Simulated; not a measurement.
YSb:

```xyz
2
Lattice="0.0000 3.0950 3.0950 3.0950 0.0000 3.0950 3.0950 3.0950 0.0000" Properties=species:S:1:pos:R:3 pbc="T T T"
Sb    0.0000    0.0000    0.0000
Y     3.0950    3.0950    3.0950
```

Program: an electronic-structure code. Alike in all runs: task projected density of states; potentials or basis built-in PAW; no spin polarisation; cell as given; k mesh 4 × 4 × 4; cutoff (eV) 420; smearing fermi-dirac 0.05 eV; the mesh is coarse, so values aren't converged.

Task: Order these runs on this cell by their pressure, lowest first.
A. level PBEsol
B. level LDA
C. level PBE0

Result: B (-3.8 GPa), A (-2.0 GPa), C (-0.1 GPa).

Caveats: all runs use coarse meshes; the PAW data sets come from PBE, with cores solved anew for the run's functional, which leaves a small shift of forces and pressure; the density of states is complete only up to the lowest level of the last band computed; the thresholds are loose for stress (some runs).

Time and hardware: 3 timed runs behind this (inputs of 2 atoms) took 0.58 to 9.5 s of wall time each, on 2 threads of Intel Xeon 6975P-C (Granite Rapids). The hosts were shared with other jobs. The program was a development build.
